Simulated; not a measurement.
Here is a calculation.

The input input.yaml:

```yaml
crystal:
  lattice:
    - [3.62456679, 0.0, 0.0]
    - [0.0, 3.62456679, 0.0]
    - [0.0, 0.0, 3.62456679]
  atoms:
    - { symbol: Pt, position: [0.0, 0.0, 0.0] }
    - { symbol: Ni, position: [0.5, 0.5, 0.0], spin: 1.0 }
    - { symbol: Ni, position: [0.0, 0.5, 0.5], spin: 1.0 }
    - { symbol: Ni, position: [0.5, 0.0, 0.5], spin: 1.0 }
hamiltonian:
  xc: pbe
  pseudopotentials: { kind: paw }
magnetization:
  spin_polarized: true
kpoints:
  mp_grid: { grid: [7, 7, 7] }
scf:
  occupations: { method: fermi_dirac, width: 0.05 }
output:
  forces: true
  stress: true
  eigenvalues: true
```

Potentials or basis: built-in PAW.

The run is started by

```sh
$ dft run input.yaml --threads 2 --pin off --max-ram 5120MiB --backend cpu --events-out ev --progress --plain --runs-dir out
```

Q: Estimate the band gap on the k mesh.

A: None (metal or under the smearing width).

Q: What does it give for the pressure?

A: 5.2 GPa.

Q: Predict the absolute moment.

A: 2.38 μB per cell.

Q: What does it give for the site moments?

A: Pt +0.30; Ni +0.64 μB.

Spin-orbit coupling is left out, which matters for the levels of Pt.

The PBE single point behind this (4 atoms in its input) took 4.1 s (wall time) on 2 threads of Intel Xeon Platinum 8581C (Emerald Rapids), with a peak memory of 0.47 GiB. The host was shared with other jobs. The program was a development build.
